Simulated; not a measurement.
Method: DFT PBE, scalar-relativistic, plane waves, PAW. Settings: cutoff 420 eV, Γ-centred meshes spaced at most about 0.3 Å⁻¹, and about 0.25 Å⁻¹ or finer for metals (2π included), Gaussian smearing. Spin is collinear in cells that carry moments; the others ran without spin or lost their moments.

All energies are static (0 K, no zero-point motion).

Two forms of RuF4 were relaxed alike.

1. (parallel moments up to 1.0 μB)

Space group Cmmm (No. 65). a = 6.724 Å, b = 8.029 Å, c = 3.152 Å, α = 90.00°, β = 90.00°, γ = 90.00°
```
atom  site  symmetry       x       y       z
  Ru    2a       mmm  0.0000  0.0000  0.0000
   F    4h       2mm  0.8126  0.0000  0.5000
   F    4i       m2m  0.5000  0.7304  0.0000
```

2. (no moments)

Space group P4/mmm (No. 123). a = 5.683 Å, b = 5.683 Å, c = 2.638 Å, α = 90.00°, β = 90.00°, γ = 90.00°
| atom | site | symmetry | x | y | z |
| --- | --- | --- | --- | --- | --- |
| Ru | 1a | 4/mmm | 0.0000 | 0.0000 | 0.0000 |
| F | 4k | m.2m | 0.1980 | 0.1980 | 0.5000 |

Question: Which form is favoured at zero pressure, and by what margin per atom?

Answer: Cell 1 is lower, by 0.36 eV/atom. Cell 1 has space group Cmmm (No. 65), 17.0 Å³/atom and a gap of 0.96 eV on its mesh; cell 2 has space group P4/mmm (No. 123), 17.0 Å³/atom and no gap. Counting F atoms around Ru (those within 1.25 times the shortest such distance or 1.15 times the sum of covalent radii; a plus sign parts nearer from farther groups), cell 1 has Ru 2+4 and cell 2 has Ru 8. Their magnetic states differ too, which can make part of the margin. In cell 1, Ru has 2 F at 1.85 Å and 4 F at 2.02 Å; F on a site of symmetry 2mm is surrounded by 2 Ru at 2.02 Å; F on a site of symmetry m2m has 1 Ru at 1.85 Å. In cell 2, Ru is surrounded by 8 F at 2.07 Å and 2 Ru at 2.64 Å; F is surrounded by 2 Ru at 2.07 Å, 2 F at 2.25 Å and 2 F at 2.64 Å. Both come from invented guesses. Shaken at random and relaxed again, cell 1 came back. The lowest form computed isn't among them: it has space group P2_1/c (No. 14), 15.4 Å³/atom, is reached from a Materials Project cell and lies 24 meV/atom below the best shown.

Weakly bound directions are ill-defined at this level, which has no dispersion term (Cmmm, P4/mmm), and this can change margins and order among such cells. Kohn–Sham gaps at this level usually fall short of measured ones. A magnetic state wasn't ruled out in cells without spin, among them P4/mmm. The magnetic state reached may not be the lowest. Cells without such a test can be saddle points. Some structure types and database cells were kept out of the candidates from the start, so a known form may be missing.
